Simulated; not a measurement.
## Li2S: energy along a strain

Li2S, Fm-3m, a = 5.708 Å (as given, not relaxed at this level: 0.0 GPa). The program: PBE, PAW, 420 eV, Γ-centred 8×8×8 mesh on 3 atoms, Gaussian smearing 0.05 eV; no spin polarisation. Cell vectors (Å): 0.000 2.854 2.854; 2.854 0.000 2.854; 2.854 2.854 0.000. The cell is strained by x per cent times the pattern (0 0 0 0 1 0) in the order xx yy zz yz xz xy (engineering shears), with fractional coordinates held. y is the free energy over the start, V0 = 15.498 Å³/atom. Symmetry makes y even in x. Points with a strain past 8.5 % were computed too (4) and aren't used here.

```tsv
x (%)	y (meV/atom)
-7.50	9.67
0.00	0.00
1.87	0.60
3.75	2.41
5.62	?
```

Problem. Fit y = c2 x² + c4 x⁴ to the other rows, get the stiffness along the pattern, and predict the missing energy.

Solution. Least squares on the rows shown. y = 0.1712 x² + 1.207×10⁻⁵ x⁴. The clamped-ion stiffness p·C·p = 2 × 1.712 eV × 160.2 / 15.498 Å³ = 35 GPa, which is C55 in these axes (C44 of the cubic crystal). At x = 5.62 the fit asked for gives 5.42 meV/atom. The run gave 5.42 meV/atom, the same to the digits shown.

Time and hardware: 9 of the runs behind this (PBE single point; inputs of 3 atoms) took 1.7 to 3.9 s of wall time each (median 3.1 s), on one thread of Arm Neoverse V1. The hosts were shared, so the times are rough. The program was a development build.
